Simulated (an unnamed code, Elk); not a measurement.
# Bi$_{2}$Te$_{3}$ by two all-electron programs

```yaml
crystal:
  lattice:
    - [2.20850, 1.27508, 9.94667]
    - [-2.20850, 1.27508, 9.94667]
    - [0.00000, -2.55016, 9.94667]
  atoms:
    - { symbol: Bi, position: [0.81200, 0.81200, 0.81200] }
    - { symbol: Bi, position: [0.40200, 0.40200, 0.40200] }
    - { symbol: Te, position: [0.61100, 0.61100, 0.61100] }
    - { symbol: Te, position: [0.20000, 0.20000, 0.20000] }
    - { symbol: Te, position: [0.00000, 0.00000, 0.00000] }
```

Atom numbers follow the list: Bi1, Bi2, Te3, Te4, Te5.

The cell comes from COD entry 9012858, which wasn't checked; take it as a given geometry.

Spin–orbit coupling is left out, though it moves levels of the heavy atoms by tenths of an eV or more.

All numbers are computed: DFT, PBE, all-electron LAPW, scalar-relativistic (unnamed code); DFT, PBE, all-electron APW+lo, Dirac cores, scalar-relativistic bands (Elk 11.2.3 with local patches).

For LAPW: a Γ-centred 8×8×8 k mesh, Fermi–Dirac smearing of 0.08 eV, basis error target 1 meV/atom, no spin polarisation. Elk uses a Γ-centred 7×7×7 k mesh, Fermi–Dirac smearing of 0.0816 eV, R·Kmax = 8 on the mean sphere radius, lmax = 10.

Levels are in eV from the Fermi level of each run, named by the unnamed code's filling and matched by band index.

| quantity | unnamed code | Elk | difference |
| --- | --- | --- | --- |
| third level below zero at F (0.500, 0.000, 0.500) | -1.836 | -1.825 | +0.011 |
| highest filled level at F (0.500, 0.000, 0.500) | -0.506 | -0.493 | +0.013 |
| lowest empty level at F (0.500, 0.000, 0.500) | 0.343 | 0.357 | +0.014 |
| third empty level at F (0.500, 0.000, 0.500) | 1.732 | 1.747 | +0.015 |
| third level below zero at Γ (0.000, 0.000, 0.000) | -0.473 | -0.460 | +0.013 |
| highest filled level at Γ (0.000, 0.000, 0.000) | -0.092 | -0.076 | +0.016 |
| lowest empty level at Γ (0.000, 0.000, 0.000) | 0.276 | 0.287 | +0.011 |
| third empty level at Γ (0.000, 0.000, 0.000) | 2.125 | 2.141 | +0.016 |
| third level below zero at S2 (0.661, 0.000, 0.339) | -1.347 | -1.335 | +0.012 |
| highest filled level at S2 (0.661, 0.000, 0.339) | -0.207 | -0.195 | +0.012 |
| lowest empty level at S2 (0.661, 0.000, 0.339) | 0.462 | 0.476 | +0.014 |
| third empty level at S2 (0.661, 0.000, 0.339) | 1.675 | 1.691 | +0.016 |

Question: How closely do the listed levels (all under 8 eV) agree, and where least?

Answer: On average within 14 meV; the largest difference is 16 meV, for the highest filled level at Γ (0.000, 0.000, 0.000). Mesh, smearing or basis can differ between the runs, so the differences give a measure of numerical error and don't rank the programs.

Wall time of the runs with 5 atoms in the input: unnamed code, 4.1 min on 2 threads of Arm Neoverse V1. The hosts were shared, so the times are rough. The unnamed code was a development build.
